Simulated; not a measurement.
Point defect: Tl on a B site in BP

Computed with DFT PBE, scalar-relativistic, plane waves, PAW. (420 eV cutoff, 4×4×4 k-mesh, Gaussian smearing of 0.01 eV, collinear spin in charge +1, -1 alone)

Host crystal, relaxed:

```yaml
crystal:
  lattice:
    - [0.00000, 2.27410, 2.27410]
    - [2.27410, 0.00000, 2.27410]
    - [2.27410, 2.27410, 0.00000]
  atoms:
    - { symbol: B, position: [0.00000, 0.00000, 0.00000] }
    - { symbol: P, position: [0.25000, 0.25000, 0.25000] }
```

Supercell of 16 atoms, rows in host cell vectors: 0 -2 2; 0 0 2; -2 0 2. Atoms relax at the host's cell, keeping the symmetry that the supercell leaves at the site. The cell is small, so energies carry finite-size errors of tenths of an eV. The host's Kohn–Sham gap is 1.25 eV.

Spin-orbit coupling is left out, which matters for the bands and energies of heavy elements. Starting moments were lost in some runs.

Defect: Tl on a B site at (0.000, 0.000, 0.000) of the host cell, charge +1.

Question: Give the relaxed supercell.

Answer:
```
CELL_PARAMETERS angstrom
0.00000 4.54819 -4.54819
4.54819 4.54819 0.00000
4.54819 0.00000 -4.54819
ATOMIC_POSITIONS crystal
Tl 0.50000 0.50000 0.00000
B 0.50229 0.99771 0.00229
B 0.99771 0.50229 0.00229
B 0.99771 0.99771 0.00229
B 0.50229 0.50229 0.49771
B 0.50229 0.99771 0.49771
B 0.99771 0.50229 0.49771
B 0.00000 0.00000 0.50000
P 0.35615 0.35615 0.43156
P 0.37230 0.87590 0.37590
P 0.87590 0.37230 0.37590
P 0.87590 0.87590 0.37590
P 0.35615 0.35615 0.85615
P 0.35615 0.93156 0.85615
P 0.93156 0.35615 0.85615
P 0.87590 0.87590 0.87230
```
Around the defect: 4 P at 2.27 Å. The run ended with a moment of 0.04 μB, which may not be the ground spin state.

Wall-clock times with 16 atoms in the input, where recorded: PBE single point, 0.98 s on 4 threads of Intel Xeon 6975P-C (Granite Rapids); PBE relaxation (3 runs), 20 to 47 s each on 4 threads of Arm Neoverse N1. Launch command: `dft run input.yaml --threads 4 --pin off --max-ram 8192MiB --backend cpu --events-out ev --progress --plain --runs-dir out`. Each time covers all that its run computed. The machines were shared with other jobs. The program was a development build.
